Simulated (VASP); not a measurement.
# MgSb2 (Amm2) in VASP: notebook

The runs below take MgSb2 through single point, with RPBE.

All numbers are computed with VASP 6.6.1; they aren't measurements. Logs are shortened: lines on timing, memory, paths and dates and some standing lists are left out, and cuts for length are marked.

### Step 1. Starting point

Symmetry: Amm2, No. 38, orthorhombic system. The conventional cell has a = 5.432 Å, b = 3.304 Å, c = 17.201 Å, α = 90.00°, β = 90.00°, γ = 90.00°. Sb (site symmetry mm2) is surrounded by 4 Mg at 3.17 to 3.35 Å and 8 Sb at 3.29 to 3.45 Å. Sb (site symmetry mm2) is surrounded by 6 Sb at 3.18 to 3.33 Å and 6 Mg at 3.30 to 3.44 Å. Around Sb (site symmetry mm2) lie 4 Mg at 3.27 Å and 8 Sb at 3.30 to 3.45 Å. Sb (site symmetry mm2) has 10 Sb at 3.18 to 3.42 Å and 2 Mg at 3.28 Å as nearest neighbours. Around Mg (site symmetry mm2) lie 8 Sb at 3.27 to 3.44 Å and 4 Mg at 3.30 to 3.41 Å. Mg (site symmetry mm2) has 8 Sb at 3.17 to 3.30 Å and 4 Mg at 3.30 to 3.41 Å as nearest neighbours.

The cell comes from a database or a generator and needn't be the stable form of this composition.

### Step 2. Single point, RPBE

Input file INCAR:

```
PREC = Accurate
ENCUT = 520
EDIFF = 1E-6
ISMEAR = 0
SIGMA = 0.05
LREAL = F
LASPH = T
NELM = 100
ALGO = Fast
ISIF = 2
LWAVE = F
LCHARG = F
GGA = RP
```

Input file KPOINTS:

```
regular mesh
0
Gamma
  5 8 8
```

Input file POSCAR:

```
MgSb2
1.0
    5.4318290000      0.0000000000      0.0000000000
    0.0000000000      1.6518550000      8.6004020000
    0.0000000000     -1.6518550000      8.6004020000
Sb Mg
4 2
Cartesian
    2.7159145000      0.0000000000      7.7710824359
    0.0000000000      0.0000000000     11.3543883268
    0.0000000000      0.0000000000      5.6416401015
    0.0000000000      0.0000000000      0.0332147525
    2.7159145000      0.0000000000     13.4581670617
    2.7159145000      0.0000000000      1.8767109212
```

Potentials or basis: VASP PAW PBE potentials, release 64 (Sb, Mg_pv).

Command:

```bash
> cat potpaw_PBE.64/Sb/POTCAR potpaw_PBE.64/Mg_pv/POTCAR > POTCAR
> mpirun -np 1 vasp_std > vasp.out
```

OUTCAR:

```text
PREC = Accurate
   ENCUT = 520
   EDIFF = 1E-6
   ISMEAR = 0
   LREAL = F
   LASPH = T
   NELM = 100
   ISIF = 2
   GGA = RP

 ion  position               nearest neighbor table
   1  0.500  0.452  0.452-   4 3.29   4 3.29   4 3.29   4 3.29   3 3.45   3 3.45
   2  0.000  0.660  0.660-   4 3.18   4 3.18   3 3.33   3 3.33
   3  0.000  0.328  0.328-   2 3.33   2 3.33   4 3.42   4 3.42   1 3.45   1 3.45
   4  0.000  0.002  0.002-   2 3.18   2 3.18   1 3.29   1 3.29   1 3.29   1 3.29   3 3.42   3 3.42

   5  0.500  0.782  0.782-
   6  0.500  0.109  0.109-

  LATTYP: Found a base centered orthorhombic cell.
 ALAT       =     3.3037100000
 B/A-ratio  =     5.2065114674
 C/A-ratio  =     1.6441603531

  Lattice vectors:

 A1 = (   0.0000000000,   1.6518550000,  -8.6004020000)
 A2 = (   0.0000000000,   1.6518550000,   8.6004020000)
 A3 = (   5.4318290000,   0.0000000000,   0.0000000000)

Analysis of symmetry for initial positions (statically):
=====================================================================
 Subroutine PRICEL returns:
 Original cell was already a primitive cell.

 Routine SETGRP: Setting up the symmetry group for a
 base centered orthorhombic supercell.

 Subroutine GETGRP returns: Found  4 space group operations
 (whereof  4 operations were pure point group operations)
 out of a pool of  8 trial point group operations.

The static configuration has the point symmetry C_2v.

Analysis of symmetry for dynamics (positions and initial velocities):
=====================================================================
 Subroutine PRICEL returns:
 Original cell was already a primitive cell.

 Routine SETGRP: Setting up the symmetry group for a
 base centered orthorhombic supercell.

 Subroutine GETGRP returns: Found  4 space group operations
 (whereof  4 operations were pure point group operations)
 out of a pool of  8 trial point group operations.

The dynamic configuration has the point symmetry C_2v.

 Subroutine INISYM returns: Found  4 space group operations
 (whereof  4 operations are pure point group operations),
 and found     1 'primitive' translations

----------------------------------------------------------------------------------------

                                     Primitive cell

  volume of cell :     154.3358

  direct lattice vectors                    reciprocal lattice vectors
     5.431829000  0.000000000  0.000000000     0.184100052  0.000000000  0.000000000
     0.000000000  1.651855000  8.600402000     0.000000000  0.302690006  0.058136817
     0.000000000 -1.651855000  8.600402000     0.000000000 -0.302690006  0.058136817

  length of vectors
     5.431829000  8.757598958  8.757598958     0.184100052  0.308222532  0.308222532

  position of ions in fractional coordinates (direct lattice)
     0.500000000  0.451786000  0.451786000
     0.000000000  0.660108000  0.660108000
     0.000000000  0.327987000  0.327987000
     0.000000000  0.001931000  0.001931000
     0.500000000  0.782415000  0.782415000
     0.500000000  0.109106000  0.109106000

  ion indices of the primitive-cell ions
   primitive index   ion index
                 1           1
                 2           2
                 3           3
                 4           4
                 5           5
                 6           6

----------------------------------------------------------------------------------------

 KPOINTS: regular mesh

Automatic generation of k-mesh.
 Grid dimensions read from file:
 generate k-points for:    5    8    8

 Generating k-lattice:

  Cartesian coordinates                     Fractional coordinates (reciprocal lattice)
     0.036820010  0.000000000  0.000000000     0.200000000  0.000000000  0.000000000
     0.000000000  0.037836251  0.007267102     0.000000000  0.125000000  0.000000000
     0.000000000 -0.037836251  0.007267102     0.000000000  0.000000000  0.125000000

  Length of vectors
     0.036820010  0.038527817  0.038527817

  Shift w.r.t. Gamma in fractional coordinates (k-lattice)
     0.000000000  0.000000000  0.000000000

 Subroutine IBZKPT returns following result:
 ===========================================

 Found     63 irreducible k-points:

 Following reciprocal coordinates:
            Coordinates               Weight
  0.000000  0.000000  0.000000      1.000000
  0.200000  0.000000  0.000000      2.000000
  0.400000  0.000000  0.000000      2.000000
  0.000000  0.125000  0.000000      4.000000
  0.200000  0.125000  0.000000      8.000000
  0.400000  0.125000  0.000000      8.000000
[... 16 lines left out ...]
  0.200000  0.375000  0.125000      8.000000
  0.400000  0.375000  0.125000      8.000000
 [... further k-points ...]
   k-points           NKPTS =     63   k-points in BZ     NKDIM =     63   number of bands    NBANDS=     22
   number of dos      NEDOS =    301   number of ions     NIONS =      6
   total plane-waves  NPLWV = 196000
   dimension x,y,z NGX =    40 NGY =   70 NGZ =   70
   dimension x,y,z NGXF=    80 NGYF=  140 NGZF=  140
   ions per type =               4   2
   NGX,Y,Z   is equivalent  to a cutoff of  12.24, 13.29, 13.29 a.u.
   NGXF,Y,Z  is equivalent  to a cutoff of  24.48, 26.58, 26.58 a.u.
 SYSTEM =  unknown system
   PREC   = accura    normal or accurate (medium, high low for compatibility)
   ISTART =      0    job   : 0-new  1-cont  2-samecut
   ICHARG =      2    charge: 1-file 2-atom 10-const
   ISPIN  =      1    spin polarized calculation?
   LNONCOLLINEAR =      F non collinear calculations
   LSORBIT =      F    spin-orbit coupling
   LASPH  =      T    aspherical Exc in radial PAW
   ENCUT  =  520.0 eV  38.22 Ry    6.18 a.u.  10.10 16.28 16.28*2*pi/ulx,y,z
   NELM   =    100;   NELMIN=  2; NELMDL= -5     # of ELM steps
   EDIFF  = 0.1E-05   stopping-criterion for ELM
   LREAL  =      F    real-space projection
   EDIFFG = 0.1E-04   stopping-criterion for IOM
   NSW    =      0    number of steps for IOM
   IBRION =     -1    ionic relax: 0-MD 1-quasi-New 2-CG
   NFREE  =      0    steps in history (QN), initial steepest desc. (CG)
   ISIF   =      2    stress and relaxation
   ISYM   =      2    0-nonsym 1-usesym 2-fastsym
   POTIM  = 0.5000    time-step for ionic-motion
   TEBEG  =    0.0;   TEEND  =   0.0 temperature during run
   PSTRESS=    0.0 pullay stress
   NELECT =      36.0000    total number of electrons
   NUPDOWN=      -1.0000    fix difference up-down
   EMIN   =  10.00;   EMAX   =-10.00  energy-range for DOS
   EFERMI =   0.00;   METHOD = LEGACY
   ISMEAR =     0;   SIGMA  =   0.05  broadening in eV -4-tet -1-fermi 0-gaus
   EFERMI_NEDOS =   21; number of points for ismear=-14 and -15
   IALGO  =     68    algorithm
   IMIX   =      4    mixing-type and parameters
     AMIX     =   0.40;   BMIX     =  1.00
     AMIX_MAG =   1.60;   BMIX_MAG =  1.00
  volume/ion in A,a.u.               =      25.72       173.58
  Fermi-wavevector in a.u.,A,eV,Ry     =   1.007751  1.904374 13.817572  1.015563
  Thomas-Fermi vector in A             =   2.140576
   LORBIT       =      0    0 simple, 1 ext, 2 COOP (PROOUT), +10 PAW based schemes
   GGA     = RP    functional components
   LHFCALC =     F    Hartree Fock is set to
   AEXX    =    0.0000 exact exchange contribution
   IVDW    =     0    specifies the selected vdW correction
   LEPSILON=     F    determine dielectric tensor
   LRPA    =     F    only Hartree local field effects (RPA)
 non-spin polarized calculation
 RMM-DIIS sequential band-by-band and
 Gauss-broadening in eV      SIGMA  =   0.05
  energy-cutoff  :      520.00
  volume of cell :      154.34
 maximum number of plane-waves:      4188
   NGX = 21   NGY = 33   NGZ = 33

 number of electron      36.0000023 magnetization

 Free energy of the ion-electron system (eV)
  ---------------------------------------------------
  ext. energy  EPLUGINS =         0.00000000
  ---------------------------------------------------
  free energy    TOTEN  =       -17.34837937 eV

  energy without entropy =      -17.34651356  energy(sigma->0) =      -17.34744647

 E-fermi :   6.7936     XC(G=0):  -9.6971

 val. band max:        6.7841103088   @ k =   0.2000  -0.3750   0.3750
 cond. band min:       6.8121407234   @ k =   0.2000   0.1250   0.0000
 fundamental gap:      0.0280304145
 Fermi energy:         6.7935552027

 k-point     1 :       0.0000    0.0000    0.0000
  band No.  band energies     occupation
      1     -36.5872      2.00000
      2     -36.5805      2.00000
      3     -36.5731      2.00000
      4     -36.5631      2.00000
      5     -36.5587      2.00000
      6     -36.5528      2.00000
[... 14 lines left out ...]
     21       9.7345      0.00000
     22       9.8503      0.00000

 k-point     2 :       0.2000    0.0000    0.0000
  band No.  band energies     occupation
      1     -36.5872      2.00000
      2     -36.5805      2.00000
      3     -36.5731      2.00000
      4     -36.5631      2.00000
      5     -36.5587      2.00000
      6     -36.5528      2.00000
[... 14 lines left out ...]
     21       9.1514      0.00000
     22      10.8534      0.00000

 k-point     3 :       0.4000    0.0000    0.0000
  band No.  band energies     occupation
      1     -36.5872      2.00000
      2     -36.5805      2.00000
      3     -36.5731      2.00000
      4     -36.5631      2.00000
      5     -36.5587      2.00000
      6     -36.5528      2.00000
[... 14 lines left out ...]
     21       9.3078      0.00000
     22      10.0545      0.00000
[... 476 lines left out ...]
 k-point    23 :       0.2000    0.3750    0.1250
  band No.  band energies     occupation
      1     -36.5867      2.00000
      2     -36.5800      2.00000
      3     -36.5783      2.00000
      4     -36.5627      2.00000
      5     -36.5583      2.00000
      6     -36.5580      2.00000
[... 14 lines left out ...]
     21       7.6113      0.00000
     22       8.3553      0.00000

 k-point    24 :       0.4000    0.3750    0.1250
  band No.  band energies     occupation
      1     -36.5867      2.00000
      2     -36.5801      2.00000
      3     -36.5783      2.00000
      4     -36.5627      2.00000
      5     -36.5583      2.00000
      6     -36.5580      2.00000
[... 14 lines left out ...]
     21       8.5448      0.00000
     22       8.7503      0.00000

 [... further k-points ...]

------------------------ aborting loop because EDIFF is reached ----------------------------------------

  FORCE on cell =-STRESS in cart. coord.  units (eV):
  Direction    XX          YY          ZZ          XY          YZ          ZX
  --------------------------------------------------------------------------------------
  -------------------------------------------------------------------------------------
  Total        0.6205843      1.9806406      2.1120578      0.0000000      0.0000000      0.0000000
  in kB        6.4423543     20.5612498     21.9255054      0.0000000      0.0000000      0.0000000
  external PRESSURE =      16.3097032 kB  Pullay stress =       0.0000000 kB

 VOLUME and BASIS-vectors are now :
 -----------------------------------------------------------------------------
  energy-cutoff  :      520.00
  volume of cell :      154.34
      direct lattice vectors                 reciprocal lattice vectors
     5.431829000  0.000000000  0.000000000     0.184100052  0.000000000  0.000000000
     0.000000000  1.651855000  8.600402000     0.000000000  0.302690006  0.058136817
     0.000000000 -1.651855000  8.600402000     0.000000000 -0.302690006  0.058136817

 POSITION                                       TOTAL-FORCE (eV/Angst)
 -----------------------------------------------------------------------------------
      2.71591      0.00000      7.77108         0.000000      0.000000      0.087446
      0.00000      0.00000     11.35439         0.000000      0.000000      0.128649
      0.00000      0.00000      5.64164         0.000000      0.000000     -0.211620
      0.00000      0.00000      0.03321         0.000000      0.000000     -0.161585
      2.71591      0.00000     13.45817         0.000000      0.000000      0.057004
      2.71591      0.00000      1.87671         0.000000      0.000000      0.100106
 -----------------------------------------------------------------------------------
    total drift:                               -0.000000     -0.000000     -0.002550

  FREE ENERGIE OF THE ION-ELECTRON SYSTEM (eV)
  ---------------------------------------------------
  free  energy   TOTEN  =       -17.3483793719 eV

  energy  without entropy=      -17.3465135631  energy(sigma->0) =      -17.34744647
```

Wall time 8.4 min (1 thread of Intel Xeon Platinum 8259CL at 2.50GHz (Skylake/Cascade Lake), shared host); peak memory 0.56 GiB.

Results:

```yaml
Free_energy: -17.3484 eV
Pressure: 1.6 GPa
Largest_force: 0.212 eV/Å
Band_gap_on_the_k_mesh: none (metal or under the smearing width)
```

Forces on the atoms (eV/Å):
```
Sb   0.000  0.000  0.087
Sb   0.000  0.000  0.129
Sb   0.000  0.000 -0.212
Sb   0.000  0.000 -0.162
Mg   0.000  0.000  0.057
Mg   0.000  0.000  0.100
```

Caveat: the PAW data sets were made with another functional, which shifts forces and pressure a little. The run has no spin-orbit coupling, so splittings on Sb are missing.

### Step 3. Single point, RPBE

Input file run.py:

```python
from ase.calculators.vasp import Vasp
from ase.dft.bandgap import bandgap
from ase.spacegroup import crystal

atoms = crystal(
    ['Sb', 'Sb', 'Sb', 'Sb', 'Mg', 'Mg'],
    basis=[[0.5, 0.5, 0.048214], [0.0, 0.0, 0.339892], [0.0, 0.5, 0.172013], [0.0, 0.5, 0.498069], [0.5, 0.0, 0.217585], [0.5, 0.5, 0.390894]],
    spacegroup=38,
    setting=1,
    cellpar=[5.431829, 3.30371, 17.200804, 90.0, 90.0, 90.0],
    primitive_cell=True,
)
calc = Vasp(
    directory='calc',
    xc='rpbe',
    pp='PBE',
    setups='materialsproject',
    prec='Accurate',
    encut=520,
    ediff=1e-06,
    ismear=0,
    sigma=0.05,
    lreal=False,
    lasph=True,
    nelm=60,
    algo='Fast',
    isif=2,
    lwave=False,
    lcharg=False,
    kpts=[8, 8, 5],
    gamma=True,
)
atoms.calc = calc

print('energy (eV):', atoms.get_potential_energy())
print('free energy (eV):', atoms.get_potential_energy(force_consistent=True))
print('forces (eV/A):')
print(atoms.get_forces())
print('stress (eV/A^3, Voigt):', atoms.get_stress())
print('Fermi level (eV):', calc.get_fermi_level())
gap, top, bottom = bandgap(calc)
print('band gap (eV):', gap, 'from (spin, k, band)', top, 'to', bottom)
```

Potentials or basis: VASP PAW PBE potentials, release 64 (Sb, Mg_pv).

Command:

```bash
> python run.py
```

Wall time 8.6 min (1 thread of Intel Xeon Platinum 8259CL at 2.50GHz (Skylake/Cascade Lake), shared host); peak memory 0.52 GiB.

It converged, with:

- Free energy: -17.3484 eV
- Pressure: 1.6 GPa
- Largest force: 0.212 eV/Å
- Band gap on the k mesh: none (metal or under the smearing width)

Forces on the atoms (eV/Å):
```
Sb   0.000  0.000 -0.129
Mg   0.000  0.000 -0.058
Sb   0.000  0.000 -0.087
Sb   0.000  0.000  0.212
Sb   0.000  0.000  0.162
Mg   0.000  0.000 -0.100
```

Stress tensor (GPa, compression positive):
```
0.64 0.00 0.00
0.00 2.06 0.00
0.00 0.00 2.19
```

Levels at points of the mesh, in eV from the Fermi level:
```tsv
k point	band 14	band 15	band 16	band 17	band 18	band 19	band 20	band 21	band 22
(0.00, 0.00, 0.00)	-2.93	-2.67	-2.59	-2.06	1.47	2.31	2.51	2.94	3.06
(0.50, 0.00, 0.00)	-3.01	-2.13	-1.55	-1.53	-1.11	-0.53	-0.41	0.32	0.62
(0.50, 0.50, 0.00)	-3.60	-1.40	-1.12	-0.02	1.27	1.27	1.35	1.74	3.05
```

Caveat: the PAW data sets were made with another functional, which shifts forces and pressure a little.
